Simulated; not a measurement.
## ZnNi: enthalpy against pressure

ZnNi, Pm-3m, a = 2.842 Å. The structure is a COD entry; whether it is the stable form wasn't checked. The program: PBEsol, PAW, 420 eV, Γ-centred 14×14×14 mesh on 2 atoms, Gaussian smearing 0.10 eV; no spin polarisation. Cell and atoms are relaxed at each pressure, and no other structure is tried, so the rows at high pressure may lie past a change of phase. y is the enthalpy over the state at zero pressure; there V0 = 11.473 Å³/atom. The pressures are the targets, met within 0.05 GPa.

```tsv
P (GPa)	y (eV/atom)
-2.0	-0.1441
0.0	0.0000
2.0	0.1424
5.0	0.3531
10.0	0.6972
20.0	?
40.0	2.6241
```

Problem. Fit y = c1 P + c2 P² + c3 P³ to the other rows, say what c1 and c2 mean, and predict the missing value.

Solution. Least squares on the rows shown. y = 0.071610 P − 0.00020217 P² + 1.2999×10⁻⁶ P³. Since dH/dP = V, c1 is V0: 0.071610 eV/GPa × 160.2 = 11.472 Å³ against 11.473; c2 = −V0/(2B0) gives B0 = 177 GPa, where a Birch–Murnaghan fit to the volumes of the same runs (not shown) gives 172 GPa. At P = 20.0 the fit asked for gives 1.3617 eV/atom. The run gave 1.3631 eV/atom, so the fit is 0.0014 eV/atom too low, 0.051 % of the span of the series, against an rms of 0.00004 eV/atom on the fitted rows. With a term in P⁴ added, a fit to the same known rows predicts 1.3633 eV/atom, so most of the miss is curvature that the known rows already hold.

The mesh isn't the same in all rows (14×14×14, 16×16×16).

Run times: 7 of the runs behind this (inputs of 2 atoms) needed 6.1 to 16 s of wall time each (median 12 s), on one thread of Arm Neoverse V2. For example: PBEsol cell relaxation, 6.1 s. Launch command of the longest: `dft run input.yaml --threads 1 --pin off --max-ram 2560MiB --backend cpu --events-out ev --progress --plain --runs-dir out`. The hosts were shared, so the times are rough. The program was a development build.
